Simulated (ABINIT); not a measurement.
AlAs, 4 atoms in the cell. The typed cell holds 4 atoms: a = 4.002 Å, b = 4.002 Å, c = 6.578 Å, α = 90.00°, β = 90.00°, γ = 120.00°. The cell comes from a database or a generator and needn't be the stable form of this composition. The cell isn't the ideal one: atoms moved at random, drawn with an rms of 0.05 Å.

| Quantity | Value |
| --- | --- |
| Program | ABINIT 10.8.3 (patched build) |
| Task | single point |
| Functional | PBE |
| Potentials or basis | JTH PAW PBE v2.0 |
| Cutoff | 408 eV |
| k mesh | 8 × 8 × 4 |
| Occupations | fermi-dirac, width 0.05 eV |
| Spin | no spin polarisation |
| Fine-grid cutoff | 816.342 eV |
| Exchange and correlation inside the PAW spheres | full angular mesh (pawxcdev 0, this build's default; the released program takes 1) |

Potentials or basis: JTH PAW PBE v2.0.

Command:

```sh
$ abinit run.abi > log 2>&1
```

Hardware: 1 thread of Arm Neoverse V1 (shared host).

Q: Estimate the wall time of this run.

A: Run time: 3.1 min on 1 thread of Arm Neoverse V1, with other jobs on the host, peak memory 0.24 GiB. Counts: scf iterations 12, mpi ranks 1, k points 132, bands 22, plane waves 1726.
